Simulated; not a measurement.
# NdN (Fm-3m): a series of runs

The runs below take NdN through band structure, with PBEsol.

Everything below comes from runs of the program. Logs are shortened: lines on timing, memory, paths and dates and some standing lists are left out, and cuts for length are marked.

### 1 The structure

The structure is cubic, space group Fm-3m (No. 225). The conventional cell has a = 5.132 Å, b = 5.132 Å, c = 5.132 Å, α = 90.00°, β = 90.00°, γ = 90.00°. Nd (site symmetry m-3m) is surrounded by 6 N at 2.57 Å. N (site symmetry m-3m) is surrounded by 6 Nd at 2.57 Å.

### 2 Band structure, PBEsol, collinear spin, ferromagnetic start

The input, input.yaml:

```yaml
crystal:
  lattice:
    - [0.0, 2.566, 2.566]
    - [2.566, 0.0, 2.566]
    - [2.566, 2.566, 0.0]
  atoms:
    - { symbol: Nd, position: [0.5, 0.5, 0.5], spin: 3.0 }
    - { symbol: "N", position: [0.0, 0.0, 0.0] }
kpoints:
  mp_grid: { grid: [9, 9, 9] }
  band_path:
    path:
      - [0.0, 0.0, 0.0]
      - [0.5, 0.0, 0.5]
      - [0.5, 0.25, 0.75]
      - [0.375, 0.375, 0.75]
      - [0.0, 0.0, 0.0]
      - [0.5, 0.5, 0.5]
      - [0.625, 0.25, 0.625]
      - [0.5, 0.25, 0.75]
    npoints: 12
scf:
  occupations: { method: fermi_dirac, width: 0.05 }
hamiltonian:
  xc: pbesol
  pseudopotentials: { kind: all_electron, datasets: crystal }
magnetization:
  spin_polarized: true
output:
  forces: true
  stress: true
  eigenvalues: true
```

Potentials or basis: all-electron PAW datasets made for the crystal.

The run is started by

```
$ dft run input.yaml --threads 2 --pin off --max-ram 6144MiB --backend cpu --events-out ev --progress --plain --runs-dir out
```

Output:

```text
Warning: RAYON_NUM_THREADS=2 ignored (pool sized by the plan → 2); use --threads N
hamiltonian.pseudopotentials.datasets: crystal makes datasets for this crystal and solves the spheres of its atoms anew in each pass: cutoff 300.0 eV, the density's 1200.0 eV; for an error of 0.50 meV an atom under PBE, 1.0 meV for the cell; an energy difference from a run of another recipe may be off by several times the error for the cell, under r2SCAN by more, where some 0.1 meV an atom stays at smaller errors; N in spheres of 1.185 Å, 5 of its electrons in bands; Nd in spheres of 1.376 Å, 14 of its electrons in bands
band count auto-derived: 18 (N_el = 19.0; filled up to band 10; 15 by the electrons, moments and atoms)
Engine: dft, x86_64-unknown-linux-gnu
Pseudopotentials: kind: all_electron
Pseudopotential: Nd, paw, valence charge 14, recommended cutoff 300 eV (normal), crystal/all_electron/pbesol/scalar/gaussian/Nd, Koelling and Harmon's equation, gaussian nucleus
Pseudopotential: N, paw, valence charge 5, recommended cutoff 300 eV (normal), crystal/all_electron/pbesol/scalar/gaussian/N, Koelling and Harmon's equation, gaussian nucleus
Functional definition: PBEsol
  exchange = pbesol_x
  correlation = pbesol_c
a search for the magnetic state begins, with frozen cores and fixed partial waves. It gives no result and prints no iterations
the search for the magnetic state of this step took 45 SCF iterations with frozen cores. Its end is the start on the spheres
Crystal: 2 atoms, lattice volume = 33.791 Å³
Basis set: ecut = 300 eV, 411 PW (Γ), exchange–correlation on 48×48×48 points (8 copies of the dense FFT grid, shifted against one another)
Bands: 18, of which v1, the nominal top of the filled ones, is band 10 counted from 1 (9 counted from 0)
Symmetry: 6 space group operations
k-points: 125 of 729
Non-local potential: Nd, projectors of the file, l = 0: 2, l = 1: 1, l = 2: 1, l = 3: 2
Non-local potential: N, projectors of the file, l = 0: 1, l = 1: 2
PAW form: soft (Blöchl's): semilocal exchange-correlation on the pseudo side does not see the compensation charge
PAW one-centre angular grid: Nd, 590 points (default); XC on its mesh's 1847 points in the sphere
PAW one-centre angular grid: N, 110 points (default); XC on its mesh's 2013 points in the sphere
Initial density: read from a saved state, or passed on in memory by an earlier SCF of this step, an earlier step, the calling program or the single point that the run made first
Initial wavefunctions: pseudopotential atomic-orbital guess
Functional: x = pbesol(κ = 0.804, μ = 0.12345679012345678), c = pbesol(β = 0.046)
iter 1 solved again at ethr=6.94e-5 eV; its pass at ethr=1.00e-1 eV (dr2=1.32e-2 eV) is discarded
SCF iter   1: F=—  HF=-263265.250947 eV  |F-HF|=—  |Δ(HF+E_count)|=         —  Δρ=4.91e-3 (↑4.91e-3 ↓2.66e-3)  dr2=5.61e-3  dr2_m=2.54e-3  M=2.994 μB ∫|m|=3.394 μB  β_m=0.30  ethr=6.94e-5  ⟨swp⟩=5.5  Hψ=29477  notcnv=0
preconditioner: auto → Kerker (q_TF=auto, 2.479 Å⁻¹)  [metal: Δε(μ)=0.021 eV  Ē_g=10.910 eV  σ=0.050 eV  W_gap=0.11  n_scr=14 (ndim 8)  ℏωp=26.3 eV  f_vac=0.000  D(μ)=2.62/eV (n_scr^D=26)]
spin=Collinear: Kerker preconditioning applied to the charge; magnetization (m = ρ↑ − ρ↓) channel mixes plain (no charge-response kernel on spin).
SCF iter   2: F=—  HF=-263265.245738 eV  |F-HF|=—  |Δ(HF+E_count)|=   5.21e-3  Δρ=2.38e-3 (↑2.38e-3 ↓2.21e-3)  dr2=3.06e-3  dr2_m=4.14e-4  M=2.988 μB ∫|m|=3.377 μB  β_m=0.53  ethr=2.95e-5  ⟨swp⟩=2.5  Hψ=9039  notcnv=0  defer=1
SCF iter   3: F=—  HF=-263265.246288 eV  |F-HF|=—  |Δ(HF+E_count)|=   5.50e-4  Δρ=4.31e-3 (↑4.31e-3 ↓1.33e-3)  dr2=1.16e-2  dr2_m=1.10e-3  M=2.993 μB ∫|m|=3.394 μB  β_m=0.47  ethr=1.61e-5  ⟨swp⟩=4.0  Hψ=10786  notcnv=0  defer=1
iter 4 solved again at ethr=1.47e-6 eV; its pass at ethr=1.61e-5 eV (dr2=2.80e-4 eV) is discarded
SCF iter   4: F=—  HF=-263265.246006 eV  |F-HF|=—  |Δ(HF+E_count)|=   2.82e-4  Δρ=4.91e-4 (↑4.55e-4 ↓4.91e-4)  dr2=2.81e-4  dr2_m=4.89e-6  M=2.987 μB ∫|m|=3.376 μB  β_m=0.47  ethr=1.47e-6  ⟨swp⟩=2.8  Hψ=19504  notcnv=0
SCF iter   5: F=—  HF=-263265.246062 eV  |F-HF|=—  |Δ(HF+E_count)|=   5.64e-5  Δρ=3.05e-4 (↑2.64e-4 ↓3.05e-4)  dr2=9.89e-5  dr2_m=3.06e-6  M=2.987 μB ∫|m|=3.375 μB  β_m=0.73  ethr=1.47e-6  ⟨swp⟩=2.0  Hψ=7214  notcnv=0
SCF iter   6: F=—  HF=-263265.246081 eV  |F-HF|=—  |Δ(HF+E_count)|=   1.82e-5  Δρ=1.35e-4 (↑1.35e-4 ↓2.86e-5)  dr2=3.70e-6  dr2_m=1.36e-6  M=2.987 μB ∫|m|=3.373 μB  β_m=0.87  ethr=5.21e-7  ⟨swp⟩=2.7  Hψ=7582  notcnv=0
SCF iter   7: F=—  HF=-263265.246094 eV  |F-HF|=—  |Δ(HF+E_count)|=   1.29e-5  Δρ=1.49e-4 (↑1.49e-4 ↓2.50e-5)  dr2=4.98e-6  dr2_m=1.32e-6  M=2.987 μB ∫|m|=3.373 μB  β_m=0.87  ethr=1.94e-8  ⟨swp⟩=3.7  Hψ=11419  notcnv=0
SCF iter   8: F=—  HF=-263265.246105 eV  |F-HF|=—  |Δ(HF+E_count)|=   1.15e-5  Δρ=8.69e-5 (↑8.69e-5 ↓2.02e-5)  dr2=1.24e-6  dr2_m=5.23e-7  M=2.987 μB ∫|m|=3.371 μB  β_m=0.93  ethr=1.94e-8  ⟨swp⟩=3.4  Hψ=9423  notcnv=0
SCF iter   9: F=—  HF=-263265.246118 eV  |F-HF|=—  |Δ(HF+E_count)|=   1.29e-5  Δρ=4.92e-5 (↑4.92e-5 ↓1.38e-5)  dr2=5.93e-7  dr2_m=1.56e-7  M=2.987 μB ∫|m|=3.371 μB  β_m=0.55  ethr=6.54e-9  ⟨swp⟩=3.0  Hψ=8790  notcnv=0
SCF iter  10: F=—  HF=-263265.246133 eV  |F-HF|=—  |Δ(HF+E_count)|=   1.55e-5  Δρ=6.75e-5 (↑6.26e-5 ↓6.75e-5)  dr2=5.77e-6  dr2_m=8.42e-8  M=2.987 μB ∫|m|=3.371 μB  β_m=0.85  ethr=3.12e-9  ⟨swp⟩=4.1  Hψ=11246  notcnv=0
SCF iter  11: F=—  HF=-263265.246141 eV  |F-HF|=—  |Δ(HF+E_count)|=   7.38e-6  Δρ=9.10e-5 (↑9.10e-5 ↓3.61e-5)  dr2=6.54e-6  dr2_m=3.10e-7  M=2.987 μB ∫|m|=3.370 μB  β_m=0.93  ethr=3.12e-9  ⟨swp⟩=4.9  Hψ=11929  notcnv=0
SCF iter  12: F=—  HF=-263265.246142 eV  |F-HF|=—  |Δ(HF+E_count)|=   7.16e-7  Δρ=7.48e-5 (↑7.48e-5 ↓2.41e-5)  dr2=2.54e-6  dr2_m=3.20e-7  M=2.987 μB ∫|m|=3.370 μB  β_m=0.84  ethr=3.12e-9  ⟨swp⟩=3.5  Hψ=10107  notcnv=0  defer=2
SCF iter  13: F=—  HF=-263265.246141 eV  |F-HF|=—  |Δ(HF+E_count)|=   6.23e-7  Δρ=1.60e-5 (↑1.60e-5 ↓7.98e-6)  dr2=1.45e-7  dr2_m=1.38e-8  M=2.987 μB ∫|m|=3.371 μB  β_m=0.92  ethr=3.12e-9  ⟨swp⟩=3.5  Hψ=10177  notcnv=0  defer=1
SCF iter  14: F=—  HF=-263265.246141 eV  |F-HF|=—  |Δ(HF+E_count)|=   3.35e-7  Δρ=1.53e-5 (↑1.53e-5 ↓1.16e-5)  dr2=1.18e-7  dr2_m=2.11e-8  M=2.987 μB ∫|m|=3.370 μB  β_m=0.96  ethr=7.65e-10  ⟨swp⟩=3.0  Hψ=9668  notcnv=0  defer=1
SCF iter  15: F=—  HF=-263265.246141 eV  |F-HF|=—  |Δ(HF+E_count)|=   1.67e-7  Δρ=1.12e-5 (↑1.12e-5 ↓3.59e-6)  dr2=8.27e-8  dr2_m=5.31e-9  M=2.987 μB ∫|m|=3.370 μB  β_m=0.98  ethr=6.23e-10  ⟨swp⟩=3.0  Hψ=8234  notcnv=0  defer=1
SCF iter  16: F=—  HF=-263265.246142 eV  |F-HF|=—  |Δ(HF+E_count)|=   9.20e-8  Δρ=1.40e-5 (↑1.40e-5 ↓5.60e-6)  dr2=1.49e-7  dr2_m=6.96e-9  M=2.987 μB ∫|m|=3.370 μB  β_m=0.99  ethr=4.35e-10  ⟨swp⟩=3.4  Hψ=9312  notcnv=0  defer=1
SCF iter  17: F=—  HF=-263265.246142 eV  |F-HF|=—  |Δ(HF+E_count)|=   2.05e-8  Δρ=6.38e-6 (↑6.38e-6 ↓1.52e-6)  dr2=1.26e-8  dr2_m=2.11e-9  M=2.987 μB ∫|m|=3.370 μB  β_m=0.90  ethr=4.35e-10  ⟨swp⟩=3.0  Hψ=7802  notcnv=0  defer=1
SCF iter  18: F=—  HF=-263265.246142 eV  |F-HF|=—  |Δ(HF+E_count)|=   2.39e-8  Δρ=7.18e-6 (↑7.18e-6 ↓3.36e-6)  dr2=2.90e-8  dr2_m=2.49e-9  M=2.987 μB ∫|m|=3.370 μB  β_m=0.73  ethr=6.63e-11  ⟨swp⟩=3.0  Hψ=8464  notcnv=0  defer=1
SCF iter  19: F=-263265.246142 eV  HF=-263265.246142 eV  |F-HF|=7.68e-9  |Δ(HF+E_count)|=   1.40e-9  Δρ=3.48e-6 (↑3.48e-6 ↓1.90e-6)  dr2=8.72e-9  dr2_m=6.74e-10  M=2.987 μB ∫|m|=3.370 μB  ethr=6.63e-11  ⟨swp⟩=2.5  Hψ=7491  notcnv=0  defer=1
SCF 1 converged in 19 iterations: F = -263265.246142 eV  dr2 = 8.72e-9
  Residual-converged pass: ⟨swp⟩=3.1  Hψ=8532  notcnv=0  max |occ|·‖R‖ = 5.2e-6 eV (tolerance 5.3e-6 eV)  dr2=8.23e-9  dr2_m=6.70e-10  dr2_onsite=1.17e-8  max |Δocc| = 2.8e-11
NSCF: frozen V_eff on 85 k-points
SCF converged after 19 iterations
Magnetization: 2.9872 μB (10.9936 up, 8.0064 down)
Absolute magnetization: 3.3703 μB (∫|ρ↑−ρ↓|)
Spin contamination: 0.0321 ħ² per cell (⟨S²⟩ above its minimum at these occupations)
Per-site moments (μB) at R_I (Å): [(2.911050748392822, 1.0584749999999998), (-0.18983975759397448, 1.0584749999999998)]
Free energy (F): -263265.246142 eV
Harris-Foulkes:  -263265.246142 eV  (|F-HF|=7.68e-9)
Internal energy: -263265.224254 eV  (E = F + TS)
E sigma→0 (E₀):  -263265.235198 eV
Entropy (-TS):   -0.021888 eV (-10.944 meV/atom)
Past the cutoff: the bands carry plane waves up to 1.75 times it, of which those up to 1.5 times it add -0.000257 eV an atom, each by itself; the spheres take 0.000130 eV an atom off the energy for waves past 1.75 times it
By the cutoff:   a pressure is off by up to 0.005 GPa (1.2 times the spheres' own share and the shells' term, over an atom's volume, and 0.004 GPa: a bound that held against runs at twice the plane waves)
Past the cutoffs: a stress includes 0.0014 GPa for waves and charges beyond them, in addition to the slope of what the spheres take
In the spheres:  the bands' charges fall short by 1.0e-5 e at most (sound up to 1e-3)
Fermi energy:    15.881980 eV
--- Per-component energies (eV) ---
  E_band       = 87.714562
  E_kinetic    = 327.742104
  E_local      = -589.246019  (includes V_loc(G=0)·N_el)
  E_nonlocal   = 128.804758
  E_hartree    = 309.519377
  E_xc         = -167.515235
  E_vxc        = -217.292303  (∫ρ·V_xc dr)
  E_paw        = -264436.450275  (= ΣΔE_a)
  E_vpaw       = -2978.812226  (= ΣTr[D̂ρ^β])
  E_ewald      = -1635.556630
  E_smearing   = -0.021888  (= −TS)
  E_closure    = 2797.477667  (closes the sum)
  Σ components = -263265.246142   (vs F -263265.246142, Δ=0.00e0)
  The terms above E_closure are by the made datasets' own strengths, without shells solved beside the bands.
--- Forces (eV/Å), atoms counted from 1 ---
  atom   1  Nd     0.00000000    -0.00000000     0.00000000
  atom   2  N     -0.00000000     0.00000000    -0.00000000
  max |Σ_I F_I| component: 1.21e-29 eV/Å
--- Stress (GPa, compression-positive) ---
       -9.629011      -0.156388       0.156388
       -0.156388      -9.629011      -0.156388
        0.156388      -0.156388      -9.629011
  P = ⅓ Tr σ = -9.6290 GPa (-96.290 kbar)
--- Band table (eV; the first three rows and the last of 250) ---
  k-point 0 ↑: bands = ["-20.9367", "-1.4747", "-1.4747", "-1.4597", "3.1994", "14.3746", "14.3746", "14.4190", "15.5577", "15.8903", "15.8903", "16.1471", "17.3851", "17.3851", "17.4114", "18.1400"]
  k-point 1 ↑: bands = ["-20.9182", "-1.7295", "-1.4889", "-1.4755", "3.4639", "14.0490", "14.2467", "14.2776", "15.5378", "15.8194", "15.8543", "16.1066", "16.8653", "17.0000", "17.0230", "18.4826"]
  k-point 2 ↑: bands = ["-20.8709", "-2.2862", "-1.5246", "-1.5112", "4.0421", "13.2413", "13.9032", "13.9168", "15.5112", "15.6806", "15.7510", "16.0721", "16.4656", "16.5431", "16.5643", "18.9993"]
  k-point 124 ↓: bands = ["-19.3784", "-1.7983", "-1.2145", "-0.7704", "4.0774", "13.0943", "14.0144", "14.4324", "17.4261", "17.4899", "17.6904", "17.7577", "18.0336", "18.2272", "18.4351", "19.9148"]
```

It took 37 s on 2 threads of Intel Xeon 6975P-C (Granite Rapids), shared host; peak memory 0.78 GiB.

Results:

* Free energy: -263265.2461 eV
* Pressure: -9.6 GPa
* Band gap along the path: none (metal or under the smearing width)
* Net moment: 2.99 μB per cell
* Absolute moment: 3.37 μB per cell
* Site moments: Nd +2.91; N -0.19 μB

Levels at the corners of the path, in eV from the Fermi level:
Spin up:
```tsv
point	band 7	band 8	band 9	band 10	band 11	band 12	band 13	band 14	band 15	band 16
Γ	-1.51	-1.46	-0.32	0.01	0.01	0.27	1.50	1.50	1.53	2.26
X	-1.24	-0.94	-0.68	-0.36	-0.20	0.06	0.25	0.47	1.01	1.19
W	-1.38	-1.36	-0.39	-0.36	-0.11	0.19	0.23	0.37	0.52	3.42
K	-1.81	-1.22	-0.41	-0.38	-0.16	0.19	0.26	0.47	0.54	2.08
Γ	-1.51	-1.46	-0.32	0.01	0.01	0.27	1.50	1.50	1.53	2.26
L	-2.66	-2.65	-0.42	-0.35	-0.22	0.23	0.31	0.35	0.46	4.66
U	-1.82	-1.22	-0.40	-0.35	-0.12	0.13	0.26	0.42	0.56	2.10
W	-1.38	-1.36	-0.39	-0.36	-0.11	0.19	0.23	0.37	0.52	3.42
```
Spin down:
| point | band 5 | band 6 | band 7 | band 8 | band 9 | band 10 | band 11 | band 12 |
| --- | --- | --- | --- | --- | --- | --- | --- | --- |
| Γ | -12.85 | -1.22 | -1.20 | -1.20 | 1.44 | 2.33 | 2.33 | 2.44 |
| X | -12.85 | -0.98 | -0.95 | -0.89 | -0.11 | 1.71 | 1.83 | 1.88 |
| W | -12.06 | -2.58 | -1.24 | -1.24 | 1.46 | 1.57 | 1.80 | 1.90 |
| K | -12.14 | -2.21 | -1.74 | -1.14 | 1.19 | 1.66 | 1.83 | 1.85 |
| Γ | -12.85 | -1.22 | -1.20 | -1.20 | 1.44 | 2.33 | 2.33 | 2.44 |
| L | -10.93 | -3.89 | -2.70 | -2.70 | 1.56 | 1.71 | 1.85 | 1.87 |
| U | -12.14 | -2.21 | -1.74 | -1.14 | 1.15 | 1.68 | 1.82 | 1.84 |
| W | -12.06 | -2.58 | -1.24 | -1.24 | 1.46 | 1.57 | 1.80 | 1.90 |

Caveat: an open f shell can end in a state above the lowest; the magnetic or orbital state may not be the lowest; spin-orbit coupling is left out, which moves the levels of the heavy elements; without U or exact exchange the f levels are misplaced, which can close gaps and shift moments and volumes.

(Part 1 of 2 ends here.)
